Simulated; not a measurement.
Runs of the program on FeCu. Symmetry: Cmmm, No. 65, orthorhombic system. Conventional cell: a = 2.877 Å, b = 3.976 Å, c = 4.138 Å, α = 90.00°, β = 90.00°, γ = 90.00°. Around Cu (site symmetry mmm) lie 4 Cu at 2.45 Å and 4 Fe at 2.52 Å. Fe (site symmetry mmm) has 4 Fe at 2.45 Å and 4 Cu at 2.52 Å as nearest neighbours. The cell comes from a database or a generator and needn't be the stable form of this composition.

```csv
task,level,spin,k mesh,points for each segment of the path,gap on the mesh (eV),pressure (GPa),moment (μB)
single point,LDA,"collinear, ferromagnetic start",9 × 9 × 5,-,none,-15.6,2.41
single point,LDA,"collinear, antiferromagnetic start",9 × 9 × 5,-,none,-15.6,2.41
band structure,PBE,"collinear, ferromagnetic start",8 × 8 × 5,14,none,(a),2.59
band structure,RPBE,"collinear, ferromagnetic start",8 × 8 × 5,14,none,(b),2.61
band structure,revPBE,"collinear, ferromagnetic start",8 × 8 × 5,14,none,5.3,2.60
```

Alike in all rows: potentials or basis built-in PAW; cell as given; cutoff (eV) 420; smearing fermi-dirac 0.05 eV.

Estimate the missing entries.

(a) 1.4; (b) 6.7.

Caveats: the PAW data sets come from PBE, with cores solved anew for the run's functional, which leaves a small shift of forces and pressure (some runs).

A gap of «none» marks a metal or a gap under the smearing width.

Wall time of the runs with 2 atoms in the input: LDA single point (2 runs), 3.9 to 4.6 s each; RPBE band structure, 5.8 s; PBE band structure, 5.8 s; revPBE band structure, 7 s. They ran on 2 threads of Arm Neoverse V2. Each time covers all that its run computed. The hosts were shared with other jobs. The program was a development build.
